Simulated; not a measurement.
# From a trial cell to the properties of SiS2

**The experiment.** The Crystallography Open Database holds a cell as deposited of tetragonal SiS2 (space group I-42d), temperature not stated (1965): a, c = 5.420, 8.718 Å, 21.34 Å³/atom.

Computed with an electronic-structure code (plane waves, PAW, 420 eV cutoff): PBE, scalar-relativistic, no spin polarisation, 8×8×8 k-mesh, Gaussian smearing of 0.05 eV. The datasets are the program's generated set soft_2.

The chain of runs began from a cell as deposited in COD, expanded in volume.

The start, 1 % over the database's volume:

```
CELL_PARAMETERS angstrom
-2.71900 2.71900 4.37348
2.71900 -2.71900 4.37348
2.71900 2.71900 -4.37348
ATOMIC_POSITIONS crystal
Si 0.00000 0.00000 0.00000
Si 0.75000 0.25000 0.50000
S 0.37500 0.35220 0.47720
S 0.64780 0.12500 0.02280
S 0.87500 0.89780 0.52280
S 0.10220 0.62500 0.97720
```

The steps in volume:

| run | level | k-mesh | kind | V (Å³/atom) | P (GPa) | E − E(final) (meV/atom) | gap on the mesh (eV) |
| --- | --- | --- | --- | --- | --- | --- | --- |
| 1 | PBE | 8×8×8 | cell and atoms relaxed | 23.18 | 0.0 | 0.0 | 3.28 |

The final structure (symmetry read at 0.01 Å). It takes space group I-42d (No. 122, tetragonal). Conventional cell: a = 5.646 Å, b = 5.646 Å, c = 8.726 Å, α = 90.00°, β = 90.00°, γ = 90.00°. Si (site symmetry -4) has 4 S at 2.15 Å as nearest neighbours. S (site symmetry 2) is surrounded by 2 Si at 2.15 Å. (Shells end 15 % past the nearest neighbour.)

```json
{"atom": "Si", "site": "4a", "symmetry": "-4..", "x": "0.0000", "y": "0.0000", "z": "0.0000"}
{"atom": "S", "site": "8d", "symmetry": ".2.", "x": "0.2139", "y": "0.2500", "z": "0.1250"}
```

At the final geometry the gap, band path included, is 3.26 eV. The equation of state gives B0 = 23 GPa and B0′ = 4.8. Against the elements' standard states, run alike and uncorrected, the formation energy is -0.63 eV/atom. The runs in the table took roughly 1.8 core-minutes.

**Reading the result.**

Within 0.6 eV of the edges the projected states are 97 % S 3p at the top of the valence band and 38 % S 3p at the bottom of the conduction band. The conduction edge mixes several shells, so no single label fits the gap.

**Comparison.** The computed cell (5.646, 8.726 Å, 23.18 Å³/atom) differs from the database's by +8.6 % in volume, about +2.8 % in length. The axes miss by +4.2 %, +0.1 %. The axes miss by different amounts; where weakly bound layers or chains set an axis, functionals without a dispersion term leave it too long. The database's entry may also be off.

Semilocal functionals underestimate band gaps, commonly by a third or more.

Hardware for the timed runs behind this: 4 threads of Arm Neoverse V1. The hosts were shared with other jobs. The program was a development build.
